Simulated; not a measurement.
Energy landscape near a HfRu structure

These are results of DFT PBE, scalar-relativistic, plane waves, PAW, not measurements.

Settings: cutoff 420 eV, Γ-centred mesh 12×12×12 on the computed 2-atom cell, Gaussian smearing of 0.10 eV; no spin polarisation.

Reference cell:

```
Hf Ru
1.0
     3.22500    0.00000    0.00000
     0.00000    3.22500    0.00000
     0.00000    0.00000    3.22500
Hf Ru
1 1
Direct
  0.00000 0.00000 0.00000
  0.50000 0.50000 0.50000
```

Each variant moves atoms of this cell by the vectors given, if any (Å), and then applies a symmetric strain (tensor components, Cartesian axes). The reference cell isn't relaxed at this level. Energies are per atom at zero smearing, counted from the lowest variant. Pressure is positive in compression.

1. strain (xx yy zz yz xz xy, %) -0.91 -3.88 -3.88 -6.00 1.51 1.51; moves: Hf1 (-0.058, -0.012, -0.012); Ru2 (0.058, 0.012, 0.012)
2. no strain; moves: Ru2 (-0.173, -0.330, -0.041)
3. strain (xx yy zz yz xz xy, %) 3.05 4.67 4.43 0.00 0.00 0.47; moves: Hf1 (0.000, 0.000, 0.030); Ru2 (0.000, 0.000, -0.030)
4. strain (xx yy zz yz xz xy, %) 3.60 -2.07 1.26 -2.95 -0.02 1.06; moves: Hf1 (0.010, 0.009, -0.059); Ru2 (-0.010, -0.009, 0.059)
5. strain (xx yy zz yz xz xy, %) 3.33 3.33 4.83 0.00 0.00 0.00
6. strain (xx yy zz yz xz xy, %) 2.10 2.10 2.10 -2.00 2.00 -2.00

```
result  ΔE (meV/atom) P (GPa) largest force (eV/Å)
     A          215.6    13.28                  2.69
     B           27.6     0.49                  0.71
     C            0.0    -6.79                  0.00
     D          262.7    31.91                  1.27
     E           51.3   -14.79                  0.00
     F           66.4   -15.39                  0.23
```

Task: Which variant gave which result?

Result: A is 2, B is 4, C is 6, D is 1, E is 5, F is 3. The pressure falls as the cell grows: from the smallest volume to the largest the variants are 1, 2, 4, 6, 5, 3.

Spin–orbit coupling is left out, which can shift energies with elements as heavy as these.

Timing: 6 timed runs behind this (PBE single point; inputs of 2 atoms) took 4.2 to 30 s of wall time each (median 19 s), on one thread (processor not recorded). Launch command: `dft run input.yaml --threads 1 --pin off --max-ram 1331MiB --backend cpu --events-out ev --progress --plain --runs-dir out`. The program was a development build.
